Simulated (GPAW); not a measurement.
Input of a GPAW 26.7.0 run:

run.py

```python
from ase import Atoms
from ase.dft.bandgap import bandgap
from ase.io import write
from ase.units import GPa
from gpaw import GPAW, PW

atoms = Atoms(['Mo', 'Mo', 'Se', 'S', 'S', 'S'],
              cell=[[3.2172830351, 0.0, 0.0],
                    [-1.6086415176, 2.7862488396, 0.0],
                    [0.0, 0.0, 13.09156565]],
              scaled_positions=[[0.0, 0.0, 0.25673034],
                                [0.3333333333, 0.6666666667, 0.74771524],
                                [0.3333333333, 0.6666666667, 0.12666645],
                                [0.3333333333, 0.6666666667, 0.37352606],
                                [0.0, 0.0, 0.62991674],
                                [0.0, 0.0, 0.86544516]],
              pbc=True)

calc = GPAW(mode=PW(600),
            xc='MGGA_X_R2SCAN+MGGA_C_R2SCAN',
            kpts={'size': (6, 6, 2), 'gamma': True},
            occupations={'name': 'fermi-dirac', 'width': 0.05},
            nbands=46,
            convergence={'density': 1e-05, 'energy': 1e-05},
            maxiter=150,
            txt='gpaw.txt')
atoms.calc = calc
energy = atoms.get_potential_energy()
forces = atoms.get_forces()
stress = atoms.get_stress()
calc.write('gs.gpw')
write('result.traj', atoms)
print(f'Energy: {energy:.6f} eV')
print('Forces (eV/A):')
print(forces.round(4))
print('Stress (GPa):', (stress / GPa).round(3))
print('Fermi level:', round(calc.get_fermi_level(), 4), 'eV')
print(f'Gap: {bandgap(calc)[0]:.4f} eV, direct: {bandgap(calc, direct=True)[0]:.4f} eV')

path = atoms.cell.bandpath('GMKGALHA,LM,KH', npoints=80, eps=1e-4)
bs_calc = calc.fixed_density(kpts=path, symmetry='off', nbands=70,
                             convergence={'bands': 'CBM+6.0', 'eigenstates': 1e-6}, txt='bands.txt')
bs = bs_calc.band_structure()
bs.write('bs.json')
print(f'Gap on the path: {bandgap(bs_calc)[0]:.4f} eV')
```

Potentials or basis: GPAW PAW data sets (gpaw-data 1.2.1), pw.

Command:

```sh
$ OMP_NUM_THREADS=1 python run.py
```

**Question.** Predict the pressure.

**Answer.** 0.1 GPa.

**Question.** Predict the largest force.

**Answer.** 0.032 eV/Å.

Forces on the atoms (eV/Å):
```
Mo   0.000  0.000 -0.030
Mo   0.000  0.000  0.003
Se   0.000  0.000  0.029
S    0.000  0.000  0.007
S    0.000  0.000 -0.032
S    0.000  0.000  0.024
```

Caveat: the PAW data sets were made with another functional, which shifts forces and pressure a little.

The r2SCAN band structure behind this (6 atoms in its input) needed 13 min of wall time on one thread of Arm Neoverse V1. The host was shared with other jobs, which can slow a run.
